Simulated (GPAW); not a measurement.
# ZrSeS (P3m1) in GPAW: notebook

The runs below take ZrSeS through band structure, dielectric tensor, phonons, with PBEsol, LDA, PBE.

Everything below comes from runs of GPAW 26.7.0. Logs are shortened: lines on timing, memory, paths and dates and some standing lists are left out, and cuts for length are marked. The log counts tension as positive stress, the text compression.

### 1 The structure

The structure is trigonal, space group P3m1 (No. 156). The conventional cell has a = 3.750 Å, b = 3.750 Å, c = 6.235 Å, α = 90.00°, β = 90.00°, γ = 120.00°. Around Zr (site symmetry 3m) lie 3 S at 2.57 Å and 3 Se at 2.70 Å. Se (site symmetry 3m) is surrounded by 3 Zr at 2.70 Å. S (site symmetry 3m) is surrounded by 3 Zr at 2.57 Å.

The cell comes from a database or a generator and needn't be the stable form of this composition.

### 2 Band structure, PBEsol, 25.31 Å³/atom

The input, run.py:

```python
from ase import Atoms
from ase.dft.bandgap import bandgap
from ase.io import write
from ase.units import GPa
from gpaw import GPAW, PW, setup_paths

setup_paths.insert(0, '.')

atoms = Atoms(['Zr', 'Se', 'S'],
              cell=[[3.6000228805, 0.0, 0.0],
                    [-1.8000114402, 3.1177112687, 0.0],
                    [0.0, 0.0, 6.7652136439]],
              scaled_positions=[[0.0, 0.0, 0.01250955],
                                [0.6666666667, 0.3333333333, 0.75337843],
                                [0.3333333333, 0.6666666667, 0.23411203]],
              pbc=True)

calc = GPAW(mode=PW(600),
            xc='PBEsol',
            kpts={'size': (6, 6, 3), 'gamma': True},
            occupations={'name': 'fermi-dirac', 'width': 0.05},
            nbands=24,
            convergence={'density': 1e-05, 'energy': 1e-05},
            maxiter=150,
            txt='gpaw.txt')
atoms.calc = calc
energy = atoms.get_potential_energy()
forces = atoms.get_forces()
stress = atoms.get_stress()
calc.write('gs.gpw')
write('result.traj', atoms)
print(f'Energy: {energy:.6f} eV')
print('Forces (eV/A):')
print(forces.round(4))
print('Stress (GPa):', (stress / GPa).round(3))
print('Fermi level:', round(calc.get_fermi_level(), 4), 'eV')
print(f'Gap: {bandgap(calc)[0]:.4f} eV, direct: {bandgap(calc, direct=True)[0]:.4f} eV')

path = atoms.cell.bandpath('GMKGALHA,LM,KH', npoints=80, eps=1e-4)
bs_calc = calc.fixed_density(kpts=path, symmetry='off', nbands=39,
                             convergence={'bands': 'CBM+6.0', 'eigenstates': 1e-6}, txt='bands.txt')
bs = bs_calc.band_structure()
bs.write('bs.json')
print(f'Gap on the path: {bandgap(bs_calc)[0]:.4f} eV')
```

Potentials or basis: PAW data sets generated in the run's folder for this functional, pw.

On the command line:

```console
$ gpaw-setup -f PBEsol S Se Zr
$ OMP_NUM_THREADS=1 python run.py
```

gpaw.txt:

```text
__  _  _
 | _ |_)|_||  |
 |__||  | ||/\| - 26.7.0

Input parameters:
  mode=PW(ecut=600.0),
  convergence={'density': 1e-05, 'energy': 1e-05},
  kpts=MonkhorstPack(size=(6, 6, 3), gamma=True),
  maxiter=150,
  nbands=24,
  occupations=Occupations(name='fermi-dirac', width=0.05),
  xc=XC(name='PBEsol')

Diagonalizing LCAO Hamiltonian
Converting LCAO to pw mode

            Se

         S

       Zr

Atoms  # Å, Bohr magnetons
|   | symbol |         x |        y |        z |    initial magnetic moments |
|---|--------|-----------|----------|----------|-----------------------------|
| 0 |     Zr |  0.000000 | 0.000000 | 0.084630 | ( 0.0000,  0.0000,  0.0000) |
| 1 |     Se |  1.800011 | 1.039237 | 5.096766 | ( 0.0000,  0.0000,  0.0000) |
| 2 |      S | -0.000000 | 2.078474 | 1.583818 | ( 0.0000,  0.0000,  0.0000) |

Unit cell  # Å
| periodic |         x |        y |        z |  lengths |     angles |
|----------|-----------|----------|----------|----------|------------|
|      yes |  3.600023 | 0.000000 | 0.000000 | 3.600023 |  90.000000 |
|      yes | -1.800011 | 3.117711 | 0.000000 | 3.600023 |  90.000000 |
|      yes |  0.000000 | 0.000000 | 6.765214 | 6.765214 | 120.000000 |

Number of symmetries: 6
Symmetry operations  # r_c * U_cc + t_c -> r_c
|   | kind |            matrix            |
|---|------|------------------------------|
| 0 |  σ   |  1, 1, 0,  0,-1, 0,  0, 0, 1 |
| 1 |  E   |  1, 0, 0,  0, 1, 0,  0, 0, 1 |
| 2 |  C3  |  0, 1, 0, -1,-1, 0,  0, 0, 1 |
| 3 |  σ   |  0,-1, 0, -1, 0, 0,  0, 0, 1 |
| 4 |  σ   | -1, 0, 0,  1, 1, 0,  0, 0, 1 |
| 5 |  C3  | -1,-1, 0,  1, 0, 0,  0, 0, 1 |

BZ-sampling:
  Number of BZ points: 108
  Number of IBZ points: 17

  Monkhorst-Pack size: [6, 6, 3]
  Monkhorst-Pack shift: [0.08333333333333333, 0.08333333333333333, 0.0]

K-points  # in reciprocal-cell coordinates
|     |                                coordinates |     weight |
|-----|--------------------------------------------|------------|
|   0 | (  0.00000000,   0.00000000,   0.00000000) | 0.00925926 |
|   1 | (  0.00000000,   0.00000000,   0.33333333) | 0.01851852 |
|   2 | (  0.16666667,   0.00000000,  -0.33333333) | 0.05555556 |
|   3 | (  0.16666667,   0.00000000,   0.00000000) | 0.05555556 |
|   4 | (  0.16666667,   0.00000000,   0.33333333) | 0.05555556 |
|   5 | (  0.33333333,  -0.16666667,   0.00000000) | 0.05555556 |
|   6 | (  0.33333333,  -0.16666667,   0.33333333) | 0.11111111 |
|   7 | (  0.33333333,   0.00000000,  -0.33333333) | 0.05555556 |
|   8 | (  0.33333333,   0.00000000,   0.00000000) | 0.05555556 |
|   9 | (  0.33333333,   0.00000000,   0.33333333) | 0.05555556 |
| ... |                                            |            |
|  16 | (  0.50000000,   0.50000000,   0.33333333) | 0.05555556 |

Plane wave coefficients: 2559
Cutoff: 600.0 eV

Spin-components: 1 (collinear spins)
Bands:           24
Projectors:      16
Spin-degeneracy: 2
Datatype:        complex128

Parallelization:
  kpt:    1
  domain: 1
  band:   1

Density:
  Valence electrons: 24.0
  Components: 1
  Grid points: [21 21 40]
  Charge: 0.0  # |e|

Potential:
  Grid points: [21 21 40]

species:
  Zr:
    name:    Zirconium
    Z:       40.0
    valence: 12
    core:    28
    charge:  0.0  # [|e|]
    compensation charges:
      type: gauss
      rc: 0.40  # [Å]
      lmax: 2
    cutoffs:
      filter: 2.39  # [Å]
      core: 1.59  # [Å]
    projectors
    | kind |    occ | energy [eV] | rcut [Å] |
    |------|--------|-------------|----------|
    |   4s |  2.000 |     -54.429 |    1.323 |
    |   5s |  2.000 |      -4.463 |    1.323 |
    |   4p |  6.000 |     -32.434 |    1.334 |
    |   5p |  0.000 |      -1.454 |    1.334 |
    |   4d |  2.000 |      -3.613 |    1.244 |
    |    d |        |      23.598 |    1.244 |

    Using partial waves for Zr as LCAO basis

  Se:
    name:    Selenium
    Z:       34.0
    valence: 6
    core:    28
    charge:  0.0  # [|e|]
    compensation charges:
      type: gauss
      rc: 0.27  # [Å]
      lmax: 2
    cutoffs:
      filter: 1.77  # [Å]
      core: 2.67  # [Å]
    projectors
    | kind |    occ | energy [eV] | rcut [Å] |
    |------|--------|-------------|----------|
    |   4s |  2.000 |     -17.281 |    0.847 |
    |   4p |  4.000 |      -6.511 |    1.005 |
    |    s |        |       9.930 |    0.847 |
    |    p |        |      20.700 |    1.005 |
    |    d |        |       0.000 |    0.847 |

    Using partial waves for Se as LCAO basis

  S:
    name:    Sulfur
    Z:       16.0
    valence: 6
    core:    10
    charge:  0.0  # [|e|]
    compensation charges:
      type: gauss
      rc: 0.24  # [Å]
      lmax: 2
    cutoffs:
      filter: 1.77  # [Å]
      core: 1.66  # [Å]
    projectors
    | kind |    occ | energy [eV] | rcut [Å] |
    |------|--------|-------------|----------|
    |   3s |  2.000 |     -17.192 |    0.974 |
    |   3p |  4.000 |      -6.978 |    0.979 |
    |    s |        |      10.020 |    0.974 |
    |    p |        |      20.234 |    0.979 |
    |    d |        |       0.000 |    0.900 |

    Using partial waves for S as LCAO basis

Reference energy: -174736.381815  # eV

eigensolver:
  PPCG
  Converge bands: occupied
  niter=2

density mixing:
  MSR1-Mixer
  Pratt-step length: 0.05
  Maximum mixing coefficient: 0.75
  Old densities: 10
  SVD Regularization: 0.005
  Good broyden scale: 1.0
  Trust region scale: 1.0
  Backstep threshold: 4.0
  History deletion threshold: 6.0
  Fourier metric: weight=20.0, sigma=0.015

occupation numbers:
  Fermi-Dirac:
    width: 0.0500  # eV

poisson solver:
  ecut: 4800.0  # eV

xc functional:
  name: PBEsol with 2 nearest neighbor stencil

convergence criteria:
[... 6 lines left out ...]
|iter     | |      energy | eigst |  dens |
|---------|-|-------------|-------|-------|
|iter:   1| |  -20.927120 | +0.17 |       |
|iter:   2| |  -20.825817 | -1.59 | -1.10 |
|iter:   3| |  -20.469230 | -1.37 | -1.14 |
|iter:   4| |  -20.452140 | -2.07 | -1.54 |
|iter:   5| |  -20.419836 | -2.70 | -1.69 |
|iter:   6| |  -20.419378 | -3.56 | -2.02 |
|iter:   7| |  -20.416607 | -4.07 | -2.39 |
|iter:   8| |  -20.416614 | -5.43 | -3.25 |
|iter:   9| |  -20.416611c| -6.51 | -3.72 |
|iter:  10| |  -20.416612c| -7.69c| -4.41 |
|iter:  11| |  -20.416612c| -8.05c| -5.01c|

Converged in 11 steps
Energy contributions relative to reference atoms: (reference = -174736.381815)

Energy contributions:
  Kinetic:          16.239073
  Coulomb:         -19.734545
  Zero:              0.402344
  External:          0.000000
  Xc:              -17.319021
  Entropy:          -0.008927
  Spinorbit:         0.000000
  ----------------------------
  Free energy:     -20.421075
  Extrapolated:    -20.416612

dipole moment: (-6.063544, -11.690079, -22.493733)  # |e|*Ang

Fermi level: 5.115
Eigenvalues  # (at kpt = [0.000, 0.000, 0.000])
| band index |      eig [eV] | occ [0-2] |
|------------|---------------|-----------|
|          0 |       -44.204 |     2.000 |
|        ... |               |           |
|          2 |       -22.149 |     2.000 |
|          3 |       -22.149 |     2.000 |
|          4 |        -8.154 |     2.000 |
|          5 |        -7.118 |     2.000 |
|          6 |         0.212 |     2.000 |
|          7 |         2.394 |     2.000 |
[... 8 lines left out ...]
|         16 |         9.311 |     0.000 |
|         17 |         9.771 |     0.000 |
|        ... |               |           |
|         23 |        17.222 |     0.000 |

No gap
No difference between direct/indirect transitions

Forces  # eV/Ang
|        x |       y |        z |
|----------|---------|----------|
| -0.00000 | 0.00000 | -0.07979 |  # Zr   0
|  0.00000 | 0.00000 |  0.77663 |  # Se   1
| -0.00000 | 0.00000 | -0.69650 |  # S    2

Stress tensor  # eV/Ang^3
|         x |         y |         z |
|-----------|-----------|-----------|
| -0.000247 |  0.000000 | -0.000000 |
|  0.000000 | -0.000247 |  0.000000 |
| -0.000000 |  0.000000 |  0.036875 |

# Writing to gs.gpw (mode='')
```

stdout:

```text
Energy: -20.416612 eV
Forces (eV/A):
[[-0.      0.     -0.0798]
 [ 0.      0.      0.7766]
 [-0.      0.     -0.6965]]
Stress (GPa): [-0.04  -0.04   5.908  0.    -0.     0.   ]
Fermi level: 5.1151 eV
Gap: 0.0000 eV, direct: 0.0000 eV
Gap on the path: 0.0000 eV
```

Wall time 38 s (1 thread of AMD EPYC 9R45 (Zen 5), shared host); peak memory 0.39 GiB.

What came out:

```
Free energy             : -20.4211 eV
Pressure                : -1.9 GPa
Largest force           : 0.777 eV/Å
Band gap along the path : none (metal or under the smearing width)
```

Caveat: the density grid can change from cell to cell, which puts small steps into energies and stress; this functional lacks dispersion, which binds the layers, so the pressure and a relaxed spacing across them are unreliable.

### 3 Band structure, PBEsol, 25.31 Å³/atom

run.py, as its differences from that of step 2:

```diff
@@ -9,5 +9,5 @@
 atoms = Atoms(['Zr', 'Se', 'S'],
-              cell=[[3.6000228805, 0.0, 0.0],
-                    [-1.8000114402, 3.1177112687, 0.0],
-                    [0.0, 0.0, 6.7652136439]],
+              cell=[[3.6750233572, 0.0, 0.0],
+                    [-1.8375116786, 3.1826635868, 0.0],
+                    [0.0, 0.0, 6.4919001397]],
               scaled_positions=[[0.0, 0.0, 0.01250955],
```

Potentials or basis: PAW data sets generated in the run's folder for this functional, pw.

On the command line:

```console
$ gpaw-setup -f PBEsol S Se Zr
$ OMP_NUM_THREADS=1 python run.py
```

It took 37 s on 1 thread of AMD EPYC 9R45 (Zen 5), shared host; peak memory 0.39 GiB.

It converged, with:

| Property | Result |
| --- | --- |
| Free energy | -20.5050 eV |
| Pressure | -2.1 GPa |
| Largest force | 0.464 eV/Å |
| Band gap on the k mesh | 0.33 eV, indirect (least direct gap 1.13 eV) |
| Band gap along the path | 0.27 eV, indirect (least direct gap 1.13 eV) |

Caveat: the density grid can change from cell to cell, which puts small steps into energies and stress; this functional lacks dispersion, which binds the layers, so the pressure and a relaxed spacing across them are unreliable.

(Part 1 of 2 ends here.)
